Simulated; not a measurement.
The system is BaC2.

```
Ba C
1.0
     2.61882    1.51197    2.48595
    -2.61882    1.51197    2.48595
     0.00000   -3.02395    2.48595
Ba C
1 2
Direct
  0.00000 0.00000 0.00000
  0.41506 0.41506 0.41506
  0.58494 0.58494 0.58494
```

The cell comes from a database or a generator and needn't be the stable form of this composition.

Base run:

| Property | Result |
| --- | --- |
| Program | unnamed code |
| Functional | HSE06 form with a typed share of exact exchange |
| Potentials or basis | built-in PAW |
| Cutoff | 420 eV (not typed: the program's choice for these potentials) |
| k mesh | 4 × 4 × 4 |
| Occupations | fermi-dirac, width 0.05 eV |
| Spin | no spin polarisation |

Its results: band gap on the k mesh 2.43 eV, indirect (least direct gap 3.00 eV); pressure -2.1 GPa; largest force 0.870 eV/Å.

Problem. After a change of settings the same cell gave: band gap on the k mesh 3.01 eV, indirect (least direct gap 3.57 eV); pressure -2.2 GPa; largest force 0.948 eV/Å. Which change was it?
A. screening (1/å) from 0.3 to 0.15
B. screening (1/å) from 0.3 to 0.2
C. screening (1/å) from 0.3 to 0.1

Solution. C.

Caveats: spin-orbit coupling is left out, which moves the levels of the heavy elements; the PAW data sets come from PBE, with cores solved anew for the run's functional, which leaves a small shift of forces and pressure; the thresholds are loose for stress.

Run times: 4 timed runs behind this (inputs of 3 atoms) took 24 to 28 s of wall time each, on 2 threads of Intel Xeon at 2.7 GHz. Launch command: `dft run input.yaml --threads 2 --pin off --max-ram 5632MiB --backend cpu --events-out ev --progress --plain --runs-dir out`. The hosts were shared, so the times are rough. The program was a development build.
